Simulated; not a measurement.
Level of theory: DFT LDA, scalar-relativistic, plane waves, PAW. Cutoff 420 eV, Γ-centred k meshes of 216 to 4536 points, fixed occupations in insulators, in metals Fermi–Dirac smearing of 0.15 eV (Gaussian, 0.2 eV, where magnetic), no spin polarisation. Some cells are trial structures made by swapping elements. Values of metals depend on mesh and smearing. Spin–orbit coupling is left out. Each crystal stands at its own equilibrium volume, in the symmetry named.

Task: Order these crystals by the Debye temperature from the elastic constants, lowest first.
A. AlN (F-43m, 2 atoms in the cell, 10.2 Å³/atom, Al next to 4 N)
B. TaP (P-6m2, 2 atoms in the cell, 15.2 Å³/atom, Ta next to 6 P)
C. CrB2 (P6/mmm, 3 atoms in the cell, 7.2 Å³/atom, Cr next to 12 B)

Result: B (461 K), A (932 K), C (988 K).

Run times: 3 timed runs behind this (LDA elastic-constant) took 4.5 s to 7.9 min of wall time each, on 1 to 4 threads of Arm Neoverse N1 or virtual AMD Turin (Zen 5), where recorded. Some shared hosts; development build.
